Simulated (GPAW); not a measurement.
Crystal: SnS.

```xyz
2
Lattice="0.0000 3.2651 3.2651 3.2651 0.0000 3.2651 3.2651 3.2651 0.0000" Properties=species:S:1:pos:R:3 pbc="T T T"
Sn    0.0000    0.0000    0.0000
S     1.6326    1.6326    1.6326
```

Measurements of this composition are mostly on another form, of space group No. 62.

- Program: GPAW 26.7.0
- Task: single point
- Functional: PBE
- Potentials or basis: GPAW PAW data sets (gpaw-data 1.2.1)
- Cutoff: 600 eV
- Basis: pw
- k mesh: 7 × 7 × 7
- Occupations: fermi-dirac, width 0.05 eV
- Spin: no spin polarisation

On this cell: pressure -0.2 GPa; largest force zero by symmetry; band gap on the k mesh 0.39 eV, indirect (least direct gap 0.80 eV).

The same run follows on a disturbed copy (atoms moved at random, drawn with an rms of 0.05 Å):

```
Sn S
1.0
     0.00000    3.26514    3.26514
     3.26514    0.00000    3.26514
     3.26514    3.26514    0.00000
Sn S
1 1
Direct
  0.99298 0.00172 0.99972
  0.26190 0.24766 0.25069
```

Task: What changes?

Result: The energy moves by +3.3 meV/atom; pressure -0.1 GPa; largest force 0.164 eV/Å; band gap on the k mesh 0.34 eV, indirect (least direct gap 0.79 eV).

Forces on the atoms (eV/Å):
```
Sn  -0.029  0.129  0.097
S    0.029 -0.129 -0.097
```

Stress tensor (GPa, compression positive):
```
-0.14 -0.25 -0.34
-0.25 -0.15  0.05
-0.34  0.05 -0.15
```

Caveats: spin-orbit coupling is left out, which moves the levels of the heavy elements; an odd mesh through Γ misses points on the zone boundary, where band edges often lie.

Timing: of two timed runs behind this (PBE single point; inputs of 2 atoms), the shorter took 19 s of wall time and the longer 2.4 min, on one thread of Arm Neoverse V1. The hosts were shared with other jobs, which can slow a run.
